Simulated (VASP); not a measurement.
# AlP (P6_3mc) in VASP: further runs, part 2 of 2

VASP 6.6.1. Earlier steps stand in the parts before.

### Step 3. Single point, PBE

INCAR reads:

```
SYSTEM = AlP
ALGO = Normal
EDIFF = 1E-6
ENCUT = 520
GGA = PE
ISIF = 2
ISMEAR = 0
LASPH = .TRUE.
LCHARG = .FALSE.
LREAL = .FALSE.
LWAVE = .FALSE.
NBANDS = 16
NELM = 60
PREC = Accurate
SIGMA = 0.02
```

KPOINTS reads:

```
k-points
0
G
  9 9 4
  0 0 0
```

POSCAR reads:

```
AlP
1.0
    3.8876749364      0.0000000000      0.0000000000
   -1.9438374682      3.3668252565      0.0000000000
    0.0000000000      0.0000000000      6.3807247977
Al P
2 2
Direct
    0.3333333333      0.6666666667      0.0000436917
    0.6666666667      0.3333333333      0.5000436917
    0.3333333333      0.6666666667      0.3749563083
    0.6666666667      0.3333333333      0.8749563083
```

Potentials or basis: VASP PAW PBE potentials, release 64 (Al, P).

The run is started by

```bash
$ cat potpaw_PBE.64/Al/POTCAR potpaw_PBE.64/P/POTCAR > POTCAR
$ mpirun -np 1 vasp_std > vasp.out
```

OUTCAR:

```text
SYSTEM = AlP
   EDIFF = 1E-6
   ENCUT = 520
   GGA = PE
   ISIF = 2
   ISMEAR = 0
   LASPH = .TRUE.
   LREAL = .FALSE.
   NELM = 60
   PREC = Accurate

 ion  position               nearest neighbor table
   1  0.333  0.667  0.000-   4 2.38   4 2.38   4 2.38   3 2.39
   2  0.667  0.333  0.500-   3 2.38   3 2.38   3 2.38   4 2.39
   3  0.333  0.667  0.375-   2 2.38   2 2.38   2 2.38   1 2.39
   4  0.667  0.333  0.875-   1 2.38   1 2.38   1 2.38   2 2.39

  LATTYP: Found a hexagonal cell.
 ALAT       =     3.8876749364
 C/A-ratio  =     1.6412701427

  Lattice vectors:

 A1 = (   3.8876749364,   0.0000000000,   0.0000000000)
 A2 = (  -1.9438374682,   3.3668252565,   0.0000000000)
 A3 = (   0.0000000000,   0.0000000000,   6.3807247977)

Analysis of symmetry for initial positions (statically):
=====================================================================
 Subroutine PRICEL returns:
 Original cell was already a primitive cell.

 Routine SETGRP: Setting up the symmetry group for a
 hexagonal supercell.

 Subroutine GETGRP returns: Found 12 space group operations
 (whereof  6 operations were pure point group operations)
 out of a pool of 24 trial point group operations.

The static configuration has the point symmetry C_3v.
 The point group associated with its full space group is C_6v.

Analysis of symmetry for dynamics (positions and initial velocities):
=====================================================================
 Subroutine PRICEL returns:
 Original cell was already a primitive cell.

 Routine SETGRP: Setting up the symmetry group for a
 hexagonal supercell.

[... 125 lines left out ...]
   EFERMI_NEDOS =   21; number of points for ismear=-14 and -15
   IALGO  =     38    algorithm
   IMIX   =      4    mixing-type and parameters
     AMIX     =   0.40;   BMIX     =  1.00
     AMIX_MAG =   1.60;   BMIX_MAG =  1.00
  volume/ion in A,a.u.               =      20.88       140.90
  Fermi-wavevector in a.u.,A,eV,Ry     =   0.943745  1.783419 12.118091  0.890655
  Thomas-Fermi vector in A             =   2.071482
   LORBIT       =      0    0 simple, 1 ext, 2 COOP (PROOUT), +10 PAW based schemes
   GGA     = PE    functional components
   LHFCALC =     F    Hartree Fock is set to
   AEXX    =    0.0000 exact exchange contribution
   IVDW    =     0    specifies the selected vdW correction
   LEPSILON=     F    determine dielectric tensor
   LRPA    =     F    only Hartree local field effects (RPA)
 non-spin polarized calculation
 Gauss-broadening in eV      SIGMA  =   0.02
  energy-cutoff  :      520.00
  volume of cell :       83.52
 maximum number of plane-waves:      2268
 NGX is ok and might be reduce to    30
   NGX = 15   NGY = 15   NGZ = 23

 number of electron      15.9999998 magnetization

 Free energy of the ion-electron system (eV)
  ---------------------------------------------------
  ext. energy  EPLUGINS =         0.00000000
  ---------------------------------------------------
  free energy    TOTEN  =       -20.73967609 eV

  energy without entropy =      -20.73967609  energy(sigma->0) =      -20.73967609

 E-fermi :   4.5454     XC(G=0):  -9.1017

 val. band max:        4.4439684733   @ k =   0.0000   0.0000   0.0000
 cond. band min:       6.4419067612   @ k =   0.4444   0.0000   0.0000
 fundamental gap:      1.9979382879
 Fermi energy:         4.5453601012

 k-point     1 :       0.0000    0.0000    0.0000
  band No.  band energies     occupation
      1      -7.0243      2.00000
      2      -5.4044      2.00000
      3      -1.0789      2.00000
      4       3.5324      2.00000
      5       3.5324      2.00000
      6       4.3351      2.00000
[... 433 lines left out ...]
      3      -0.4887      2.00000
      4      -0.4887      2.00000
      5       0.6083      2.00000
      6       1.7122      2.00000
[... 8 lines left out ...]
     15      12.3592      0.00000
     16      12.5809      0.00000

 [... further k-points ...]

------------------------ aborting loop because EDIFF is reached ----------------------------------------

  FORCE on cell =-STRESS in cart. coord.  units (eV):
  Direction    XX          YY          ZZ          XY          YZ          ZX
  --------------------------------------------------------------------------------------
  -------------------------------------------------------------------------------------
  Total       -0.0376016     -0.0376016     -0.0333251      0.0000000      0.0000000      0.0000000
  in kB       -0.7213332     -0.7213332     -0.6392947      0.0000000      0.0000000      0.0000000
  external PRESSURE =      -0.6939870 kB  Pullay stress =       0.0000000 kB

 VOLUME and BASIS-vectors are now :
 -----------------------------------------------------------------------------
  energy-cutoff  :      520.00
  volume of cell :       83.52
      direct lattice vectors                 reciprocal lattice vectors
     3.887674936  0.000000000  0.000000000     0.257223152  0.148507856  0.000000000
    -1.943837468  3.366825256  0.000000000     0.000000000  0.297015712  0.000000000
     0.000000000  0.000000000  6.380724798     0.000000000  0.000000000  0.156722008

 POSITION                                       TOTAL-FORCE (eV/Angst)
 -----------------------------------------------------------------------------------
     -0.00000      2.24455      0.00028        -0.000000     -0.000000      0.000315
      1.94384      1.12228      3.19064        -0.000000      0.000000      0.000315
     -0.00000      2.24455      2.39249         0.000000      0.000000     -0.000315
      1.94384      1.12228      5.58286         0.000000     -0.000000     -0.000315
 -----------------------------------------------------------------------------------
    total drift:                               -0.000000     -0.000000      0.000073

  FREE ENERGIE OF THE ION-ELECTRON SYSTEM (eV)
  ---------------------------------------------------
  free  energy   TOTEN  =       -20.7396760859 eV

  energy  without entropy=      -20.7396760859  energy(sigma->0) =      -20.73967609
```

stdout:

```text
POSCAR found type information on POSCAR AlP
 POSCAR found :  2 types and       4 ions
 scaLAPACK will be used
 LDA part: xc-table for (Slater+PW92), standard interpolation
 POSCAR, INCAR and KPOINTS ok, starting setup
 FFT: planning ... GRIDC
 FFT: planning ... GRID_SOFT
 FFT: planning ... GRID
 WAVECAR not read
 entering main loop
```

Wall time 25 s (1 thread of AMD EPYC 9R45 (Zen 5), shared host); peak memory 0.17 GiB.

What came out:

- Free energy: -20.7397 eV
- Pressure: -0.1 GPa
- Band gap on the k mesh: 2.00 eV, indirect (least direct gap 2.35 eV)

Caveat: an odd mesh through Γ misses points on the zone boundary, where band edges often lie. As with any semilocal functional, this PBE gap is likely too small.

### Step 4. Relaxation of cell and atoms, PBE

This run uses another cell than the first one, of 20.49 Å³/atom, 0.982 times its volume.

INCAR reads:

```
SYSTEM = AlP
PREC = Accurate
ENCUT = 600
EDIFF = 1E-6
ISMEAR = 0
SIGMA = 0.02
LREAL = .FALSE.
LASPH = .TRUE.
NELM = 80
ALGO = Fast
ISIF = 3
LWAVE = .FALSE.
LCHARG = .FALSE.
GGA = PE
IBRION = 2
NSW = 100
EDIFFG = -0.005
```

KPOINTS reads:

```
regular mesh
0
G
  9 9 4
  0 0 0
```

POSCAR reads:

```
AlP
1.0
    3.8634827889      0.0000000000      0.0000000000
   -1.9317413945      3.3458742423      0.0000000000
    0.0000000000      0.0000000000      6.3414431500
Al P
2 2
Direct
    0.3333333300      0.6666666700      0.0000690000
    0.6666666700      0.3333333300      0.5000690000
    0.3333333300      0.6666666700      0.3749310000
    0.6666666700      0.3333333300      0.8749310000
```

Potentials or basis: VASP PAW PBE potentials, release 64 (Al, P).

The run is started by

```bash
$ cat potpaw_PBE.64/Al/POTCAR potpaw_PBE.64/P/POTCAR > POTCAR
$ mpirun -np 1 vasp_std > vasp.out
```

OUTCAR:

```text
SYSTEM = AlP
   PREC = Accurate
   ENCUT = 600
   EDIFF = 1E-6
   ISMEAR = 0
   LREAL = .FALSE.
   LASPH = .TRUE.
   NELM = 80
   ISIF = 3
   GGA = PE
   IBRION = 2
   NSW = 100
   EDIFFG = -0.005

 ion  position               nearest neighbor table
   1  0.333  0.667  0.000-   4 2.37   4 2.37   4 2.37   3 2.38
   2  0.667  0.333  0.500-   3 2.37   3 2.37   3 2.37   4 2.38
   3  0.333  0.667  0.375-   2 2.37   2 2.37   2 2.37   1 2.38
   4  0.667  0.333  0.875-   1 2.37   1 2.37   1 2.37   2 2.38

  LATTYP: Found a hexagonal cell.
 ALAT       =     3.8634827889
 C/A-ratio  =     1.6413799405

  Lattice vectors:

 A1 = (   3.8634827889,   0.0000000000,   0.0000000000)
 A2 = (  -1.9317413945,   3.3458742423,   0.0000000000)
 A3 = (   0.0000000000,   0.0000000000,   6.3414431500)

[... 280 lines left out ...]
      1      -7.0218      2.00000
      2      -5.4002      2.00000
      3      -1.0764      2.00000
      4       3.5397      2.00000
      5       3.5397      2.00000
      6       4.3404      2.00000
      7       4.4517      2.00000
      8       4.4517      2.00000
      9       6.8042      0.00000
     10       7.5690      0.00000
     11       8.6763      0.00000
     12       8.6764      0.00000
[... 331 lines left out ...]
 k-point    24 :       0.3333    0.3333    0.2500
  band No.  band energies     occupation
      1      -4.9147      2.00000
      2      -4.9147      2.00000
      3      -0.4837      2.00000
      4      -0.4837      2.00000
      5       0.6122      2.00000
      6       1.7168      2.00000
      7       2.5633      2.00000
      8       2.5633      2.00000
      9       7.4753      0.00000
     10       8.6385      0.00000
     11       8.6385      0.00000
     12      10.5226      0.00000

 [... further k-points ...]

------------------------ aborting loop because EDIFF is reached ----------------------------------------

  FORCE on cell =-STRESS in cart. coord.  units (eV):
  Direction    XX          YY          ZZ          XY          YZ          ZX
  --------------------------------------------------------------------------------------
  -------------------------------------------------------------------------------------
  Total        0.0020305      0.0020305      0.0033516     -0.0000000      0.0000000      0.0000000
  in kB        0.0389832      0.0389832      0.0643464     -0.0000000      0.0000000      0.0000000
  external PRESSURE =       0.0474376 kB  Pullay stress =       0.0000000 kB
[... 19 lines left out ...]
  FREE ENERGIE OF THE ION-ELECTRON SYSTEM (eV)
  ---------------------------------------------------
  free  energy   TOTEN  =       -20.7401390048 eV

  energy  without entropy=      -20.7401390048  energy(sigma->0) =      -20.74013900

 reached required accuracy - stopping structural energy minimisation
```

CONTCAR:

```text
AlP
   1.00000000000000
     3.8864602768973602   -0.0000000000003434    0.0000000000000000
    -1.9432301384992747    3.3657733306215492    0.0000000000000000
     0.0000000000000000   -0.0000000000000000    6.3796628707231609
  Al              P
     2     2
Direct
     0.3333333300000021    0.6666666699999979    0.0000739763486189
     0.6666666699999979    0.3333333300000021    0.5000739763486188
     0.3333333300000021    0.6666666699999979    0.3749260236513811
     0.6666666699999979    0.3333333300000021    0.8749260236513812

  0.00000000E+00  0.00000000E+00  0.00000000E+00
  0.00000000E+00  0.00000000E+00  0.00000000E+00
  0.00000000E+00  0.00000000E+00  0.00000000E+00
  0.00000000E+00  0.00000000E+00  0.00000000E+00
```

Run time: 51 s. Hardware: 1 thread of AMD EPYC 9R45 (Zen 5), shared host; peak memory 0.21 GiB.

What came out:

```
Free energy                            : -20.7401 eV
Relaxed volume                         : 20.86 Å³/atom
Relaxed cell                           : a = 3.886 Å, b = 3.886 Å, c = 6.380 Å, α = 90.00°, β = 90.00°, γ = 120.00°
Space group after relaxing (to 0.05 Å) : P6_3mc (No. 186)
Energy gained by relaxing              : 1.7 meV/atom
Ionic steps                            : 3
Pressure after relaxing                : 0.0 GPa
Band gap on the k mesh                 : 2.00 eV, indirect (least direct gap 2.35 eV)
```

Step by step:
```tsv
step	energy change (eV)	largest force (eV/Å)	pressure (GPa)	volume (Å³)
1	0.0000	0.0010	1.51	81.97
2	-0.0048	0.0037	-0.80	84.29
3	-0.0069	0.0019	0.00	83.45
```

Final structure:
```xyz
4
Lattice="3.8865 0.0000 0.0000 -1.9432 3.3658 0.0000 0.0000 0.0000 6.3797" Properties=species:S:1:pos:R:3 pbc="T T T"
Al    0.0000    2.2438    0.0005
Al    1.9432    1.1219    3.1903
P     0.0000    2.2438    2.3919
P     1.9432    1.1219    5.5817
```

Caveat: an odd mesh through Γ misses points on the zone boundary, where band edges often lie.

### Step 5. Summary

| task | cell | cutoff (eV) | smearing | gap on the mesh (eV) | pressure (GPa) |
| --- | --- | --- | --- | --- | --- |
| single point | P6_3mc, 20.88 Å³/atom | 520 | gaussian 0.05 eV | 2.00 | -0.1 |
| single point | P6_3mc, 20.88 Å³/atom | 520 | gaussian 0.02 eV | 2.00 | -0.1 |
| relaxation of cell and atoms | relaxed | 600 | gaussian 0.02 eV | 2.00 | 0.0 |

Alike in all rows: level PBE; potentials or basis VASP PAW PBE potentials, release 64 (Al, P); no spin polarisation; k mesh 9 × 9 × 4.

Caveats: an odd mesh through Γ misses points on the zone boundary, where band edges often lie.

Absolute energies hang on the potentials; compare differences alone.
